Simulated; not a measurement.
# Cd2TeSe: from the listed structure to its properties, part 4 of 4

Aim: for Cd2TeSe, find the equilibrium cell, see whether it has a gap, which orbitals make up the states near it and how charge is shared and get the carriers' masses.

DFT r2SCAN, scalar-relativistic, plane waves, PAW. The steps go on from the part before.

## (7) Eigenvalues a small step from each edge

input.yaml reads:

```yaml
crystal:
  lattice:
    - [4.4863534712, 0.0, 0.0]
    - [-2.2431767356, 3.8852960764, 0.0]
    - [0.0, 0.0, 7.3407319709]
  atoms:
    - { symbol: Cd, position: [0.6666666667, 0.3333333333, 0.4834930344] }
    - { symbol: Cd, position: [0.0, 0.0, 0.0151192683] }
    - { symbol: Te, position: [0.0, 0.0, 0.6278576971] }
    - { symbol: Se, position: [0.6666666667, 0.3333333333, 0.1215310002] }
basis:
  ecutwfc: 500
kpoints:
  mp_grid: { grid: [9, 9, 4] }
hamiltonian:
  xc: r2scan
scf:
  occupations: { method: gaussian, width: 0.02 }
output:
  forces: false
  stress: false
  eigenvalues: true
  eigenstates:
    kpoints:
      - [0.0, 0.0, 0.0]
      - [0.014280507, -0.007140253, 0.0]
      - [-0.014280507, 0.007140253, 0.0]
      - [0.0, 0.012367282, 0.0]
      - [0.0, -0.012367282, 0.0]
      - [0.0, 0.0, 0.023366276]
      - [0.0, 0.0, -0.023366276]
      - [0.010097843, 0.003696067, 0.0]
      - [-0.010097843, -0.003696067, 0.0]
      - [0.010097843, -0.005048922, 0.016522452]
      - [-0.010097843, 0.005048922, -0.016522452]
      - [0.0, 0.008744989, 0.016522452]
      - [0.0, -0.008744989, -0.016522452]
      - [0.008244854, 0.003017826, 0.013490525]
      - [-0.008244854, -0.003017826, -0.013490525]
      - [0.0, 0.0, 0.0]
      - [0.014280507, -0.007140253, 0.0]
      - [-0.014280507, 0.007140253, 0.0]
      - [0.0, 0.012367282, 0.0]
      - [0.0, -0.012367282, 0.0]
      - [0.0, 0.0, 0.023366276]
      - [0.0, 0.0, -0.023366276]
      - [0.010097843, 0.003696067, 0.0]
      - [-0.010097843, -0.003696067, 0.0]
      - [0.010097843, -0.005048922, 0.016522452]
      - [-0.010097843, 0.005048922, -0.016522452]
      - [0.0, 0.008744989, 0.016522452]
      - [0.0, -0.008744989, -0.016522452]
      - [0.008244854, 0.003017826, 0.013490525]
      - [-0.008244854, -0.003017826, -0.013490525]
    e_range: [-2.165212, 2.165212]
checkpoint:
  read: start.run
  write: ck
  compress: false
  write_wavefunctions: false
  write_every: 100000
```

Started as:

```
$ dft run input.yaml --threads 1 --pin off --max-ram 2560MiB --backend cpu --events-out ev --progress --plain --runs-dir out
```

The log of the run:

```text
Warning: RAYON_NUM_THREADS=1 ignored (pool sized by the plan → 1); use --threads N
Engine: dft, x86_64-unknown-linux-gnu
Pseudopotentials: kind: paw
Pseudopotential: Cd, paw, valence charge 20, recommended cutoff 500 eV (meta_gga), Cd.paw
Pseudopotential: Te, paw, valence charge 16, recommended cutoff 500 eV (meta_gga), Te.paw
Pseudopotential: Se, paw, valence charge 16, recommended cutoff 500 eV (meta_gga), Se.paw
Functional definition: r2SCAN
  parameter k0 = 0.174
  parameter k1 = 0.065
  parameter a1 = 4.9479
  exchange = r2scan_x(k0 = k0, k1 = k1, a1 = a1)
  correlation = r2scan_c
Crystal: 4 atoms, lattice volume = 127.955 Å³
Basis set: ecut = 500 eV, 3285 PW (Γ), exchange–correlation on 144×144×216 points (64 copies of the dense FFT grid, shifted against one another)
Bands: 44, of which v1, the nominal top of the filled ones, is band 36 counted from 1 (35 counted from 0)
Symmetry: 6 space group operations
Space group: P3m1 (ITA 156), of the structure as read, at distance tolerance 5.0e-5 Å
k-points: 43 of 324 (time reversal used)
Non-local potential: Cd, projectors of the file, l = 0: 3, l = 1: 2, l = 2: 2, l = 3: 1
Non-local potential: Te, projectors of the file, l = 0: 2, l = 1: 2, l = 2: 2, l = 3: 2
Non-local potential: Se, projectors of the file, l = 0: 2, l = 1: 2, l = 2: 3, l = 3: 1
PAW form: soft (Blöchl's): semilocal exchange-correlation on the pseudo side does not see the compensation charge
PAW frozen core: Cd, regenerated for the run's functional (the file was generated under x = pbe(κ = 0.804, μ = 0.2195149727645171), c = pbe(β = 0.06672455060314922))
PAW frozen core: Te, regenerated for the run's functional (the file was generated under x = pbe(κ = 0.804, μ = 0.2195149727645171), c = pbe(β = 0.06672455060314922))
PAW frozen core: Se, regenerated for the run's functional (the file was generated under x = pbe(κ = 0.804, μ = 0.2195149727645171), c = pbe(β = 0.06672455060314922))
PAW one-centre angular grid: Cd, 590 points (default); XC on 160 Gauss nodes
PAW one-centre angular grid: Te, 590 points (default); XC on 160 Gauss nodes
PAW one-centre angular grid: Se, 590 points (default); XC on 160 Gauss nodes
Initial density: read from a saved state, or passed on in memory by an earlier SCF of this step, an earlier step, the calling program or the single point that the run made first
Stability of the state it starts from, as read at its close in the unpolarized treatment: not read negative (Ritz values of 1 − χ₀K, real part plus size of imaginary part, from 0.94 to 0.98, by its mixing steps under the symmetry group of the SCF that read it)
Initial wavefunctions: pseudopotential atomic-orbital guess
Functional: x = r2scan, c = r2scan; τ floored in thin density (d = 2e-4 eV/Å³)
iter 1 solved again at ethr=1.64e-7 eV; its pass at ethr=3.10e-3 eV (dr2=1.18e-4 eV) is discarded
SCF iter   1: F=—  HF=-29011.892835 eV  |F-HF|=—  |Δ(HF+E_count)|=         —  Δρ=6.16e-6  dr2=5.93e-8  dr2_τ=2.24e-9  ethr=1.64e-7  ⟨swp⟩=3.8  Hψ=12745  notcnv=0
eigensolver tolerance schedule: the retry pair's looser diagonalisation over-reported the residual by 1990.08 of it (diagonalisation noise at 0.12 of the residual, at the tolerance the schedule requests for it); recorded, not acted on — ethr = c·dr2/N_el stays at c = 1.0e-1
preconditioner: auto → Resta (q_TF=auto, 2.479 Å⁻¹)  ε∞=3.6  [insulator: Δε(μ)=0.665 eV  Ē_g=12.263 eV  σ=0.020 eV  W_gap=1.00  n_scr=34 (ndim 8)  ℏωp=19.7 eV  f_vac=0.200  D(μ)=0.00/eV (n_scr^D=0)  ε∞_Penn≈3.6]
SCF iter   2: F=—  HF=-29011.892841 eV  |F-HF|=—  |Δ(HF+E_count)|=   5.98e-6  Δρ=3.44e-6  dr2=2.39e-8  dr2_τ=2.85e-10  ethr=8.24e-11  ⟨swp⟩=6.0  Hψ=6780  notcnv=0
SCF iter   3: F=-29011.892841 eV  HF=-29011.892841 eV  |F-HF|=2.28e-9  |Δ(HF+E_count)|=   2.01e-8  Δρ=1.19e-6  dr2=2.93e-9  dr2_τ=1.02e-10  ethr=3.32e-11  ⟨swp⟩=1.0  Hψ=4727  notcnv=0
SCF 1 converged in 3 iterations: F = -29011.892841 eV  dr2 = 2.93e-9
NSCF: frozen V_eff on 30 k-points
SCF converged after 3 iterations
Free energy (F): -29011.892841 eV
Harris-Foulkes:  -29011.892841 eV  (|F-HF|=2.28e-9)
Internal energy: -29011.892841 eV  (E = F + TS)
E sigma→0 (E₀):  -29011.892841 eV
Fermi energy:    7.347848 eV
--- Per-component energies (eV) ---
  E_band       = -1780.691887
  E_kinetic    = 1309.266202
  E_local      = -12010.454808  (includes V_loc(G=0)·N_el)
  E_nonlocal   = -836.130788
  E_hartree    = 5863.562666
  E_xc         = -549.680487
  E_vxc        = -708.672138  (∫ρ·V_xc dr)
  E_paw        = -14824.604299  (= ΣΔE_a)
  E_vpaw       = -1308.561011  (= ΣTr[D̂ρ^β])
  E_aug_tail   = -0.000233  (compensation charges beyond the density's cutoff)
  E_vtau       = 46.734075  (kinetic-family band-sum trace: ∫τ·v_τ [+ j·A + Jᵃ·Aᵃ] dr)
  E_ewald      = -7961.241637
  E_core_change = -2.609456  (= ΣΔE_core)
  E_smearing   = -0.000000  (= −TS)
  E_closure    = 0.000000  (closes the sum)
  Σ components = -29011.892841   (vs F -29011.892841, Δ=0.00e0)
--- Band table (eV; the first three rows and the last of 43) ---
  k-point 0: bands = ["-97.9364", "-97.7915", "-58.1060", "-58.0888", "-58.0888", "-57.9509", "-57.9509", "-57.9348", "-40.8024", "-40.8024", "-40.7917", "-40.7910", "-40.7910", "-29.6460", "-29.6375", "-29.6375", "-29.6195", "-29.6195", "-6.0560", "-4.2079", "-1.5724", "-1.5724", "-1.5361", "-1.4168", "-1.4168", "-1.3066", "-1.3066", "-1.1670", "-1.1670", "-0.9218", "2.5027", "5.8371", "5.8371", "6.6693", "7.0150", "7.0150", "7.6802", "9.4331", "12.4461", "12.4461", "12.7302", "13.6231", "13.6231", "14.7792"]
  k-point 1: bands = ["-97.9363", "-97.7914", "-58.1060", "-58.0888", "-58.0888", "-57.9509", "-57.9509", "-57.9348", "-40.8024", "-40.8024", "-40.7917", "-40.7910", "-40.7910", "-29.6460", "-29.6375", "-29.6375", "-29.6195", "-29.6195", "-6.0471", "-4.2124", "-1.5709", "-1.5709", "-1.4970", "-1.4227", "-1.4227", "-1.3020", "-1.3020", "-1.1678", "-1.1678", "-1.0785", "2.9904", "5.5773", "5.8899", "5.8899", "6.9432", "6.9432", "8.4971", "9.6710", "12.2790", "12.5383", "12.5383", "13.3422", "13.3422", "14.0787"]
  k-point 2: bands = ["-97.9363", "-97.7914", "-58.1060", "-58.0888", "-58.0888", "-57.9509", "-57.9509", "-57.9348", "-40.8024", "-40.8024", "-40.7917", "-40.7910", "-40.7910", "-29.6460", "-29.6375", "-29.6375", "-29.6195", "-29.6195", "-6.0380", "-4.2170", "-1.5692", "-1.5692", "-1.4286", "-1.4286", "-1.4011", "-1.2976", "-1.2976", "-1.2791", "-1.1686", "-1.1686", "4.1212", "4.1845", "5.9505", "5.9505", "6.8638", "6.8638", "8.9177", "9.9588", "12.1858", "12.7878", "12.7878", "12.9301", "12.9301", "13.2014"]
  k-point 42: bands = ["-97.9363", "-97.7915", "-58.1060", "-58.0889", "-58.0888", "-57.9510", "-57.9510", "-57.9348", "-40.8024", "-40.8024", "-40.7916", "-40.7911", "-40.7910", "-29.6455", "-29.6378", "-29.6376", "-29.6191", "-29.6190", "-5.8204", "-3.8881", "-1.4680", "-1.4589", "-1.3966", "-1.3440", "-1.3115", "-1.2916", "-1.1993", "-1.1898", "-0.9034", "-0.6346", "2.6497", "2.8144", "4.1895", "4.6309", "5.4954", "5.8709", "10.3354", "10.6233", "12.0860", "12.5757", "12.9093", "13.6681", "15.1418", "15.3246"]
```

Run time: 27 s. Hardware: 1 thread of Intel Xeon 6975P-C (Granite Rapids), shared host; peak memory 0.82 GiB.

The search puts the valence top at k = (0.000, 0.000, 0.000) and the conduction bottom at (0.000, 0.000, 0.000), 0.67 eV apart.

Effective masses from the curvature, by central differences over 0.02 1/Å, in electron masses along Cartesian directions (n/a: flat, of the wrong sign, or not an extremum):

| carrier | band | x | y | z | [110] | [101] | [011] | [111] |
| --- | --- | --- | --- | --- | --- | --- | --- | --- |
| hole | 36 | 1.04 | 1.04 | 2.06 | 1.04 | 1.38 | 1.40 | 1.24 |
| hole | 35 | 0.09 | 0.09 | 2.06 | 0.09 | 0.17 | 0.17 | 0.13 |
| electron | 37 | 0.10 | 0.10 | 0.09 | 0.10 | 0.09 | 0.09 | 0.09 |

Spin-orbit coupling is left out. With atoms this heavy it splits and remixes the bands at the edges, so these masses, of holes above all, would change.

## (8) Results

What follows sums up all 4 parts. Changes of volume or cell count from the first structure of part 1.

```
                                                               quantity                                                                                                     value
                                                           relaxed cell                                a = 4.486 Å, b = 4.486 Å, c = 7.341 Å, α = 90.00°, β = 90.00°, γ = 120.00°
                                                   space group (0.01 Å)                                                                                            P3m1 (No. 156)
                                                                 volume                                                                                             31.99 Å³/atom
formation energy (elements from runs with the same settings, not shown)                                                                                             -0.65 eV/atom
                                                                    gap                                                                               0.67 eV, direct on the path
                                                          Bader charges                                                                   Cd +0.65 to +0.79, Te -0.62, Se -0.82 e
                                                      gap over the zone                                                                                           0.67 eV, direct
                          valence top, conduction bottom (fractional k)                                                              (0.000, 0.000, 0.000), (0.000, 0.000, 0.000)
                                                            hole masses                                                              0.09 to 2.06 m0 along the directions sampled
                                                        electron masses                                                              0.09 to 0.10 m0 along the directions sampled
             step 4, run with xc pbe, ecutwfc left out (against step 3)  converged; the gap on the mesh goes from 0.67 to 0.17 eV; the final volume goes from 127.95 to 131.87 Å³
```

The volume hardly moved (-0.2 %). It has a gap of 0.67 eV, with the valence top at Γ and the conduction bottom at Γ on the path. Of the projected weight, the top eV of the valence band is Te 5p (75 %), and the lowest eV of the conduction band Cd 5s (61 %) and Se 4p (14 %). By Bader's charges (0.8 e at most) the bonding is polar. Electron masses come out at 0.09 and hole masses at 0.09 to 2.06 m0. These cover the sampled directions only. These runs have no spin-orbit coupling; with Te it would split and shift bands.
